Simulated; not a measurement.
Input and command of a plane-wave DFT calculation:

```yaml
crystal:
  lattice:
    - [2.0204935375, 1.1665324878, 6.0702771033]
    - [-2.0204935375, 1.1665324878, 6.0702771033]
    - [0.0, -2.3330649756, 6.0702771033]
  atoms:
    - { symbol: Ga, position: [0.9975557, 0.9975557, 0.9975557] }
    - { symbol: Ga, position: [0.50249104, 0.50249104, 0.50249104] }
    - { symbol: P, position: [0.62501978, 0.62501978, 0.62501978] }
    - { symbol: As, position: [0.12493347, 0.12493347, 0.12493347] }
basis:
  ecutwfc: 420
kpoints:
  mp_grid: { grid: [12, 12, 12] }
hamiltonian:
  xc: pbesol
scf:
  occupations: { method: gaussian, width: 0.05 }
output:
  forces: true
  stress: true
  eigenvalues: true
```

```bash
dft run input.yaml --threads 1 --pin off --max-ram 2560MiB --backend cpu --events-out ev --progress --plain --runs-dir out
```

Processor: Intel(R) Xeon(R) Processor @ 2.70GHz, 1 thread, on a host shared with other jobs.

Problem. Estimate time, memory and problem size.

Solution. About 40 s on 1 thread of Intel(R) Xeon(R) Processor @ 2.70GHz, on a shared host, peak memory 0.63 GiB. It solves 28 bands at 189 k points (the mesh reduced by the symmetry that the task leaves, which can be less than the crystal's) with about 1677 plane waves, in 8 SCF iterations.
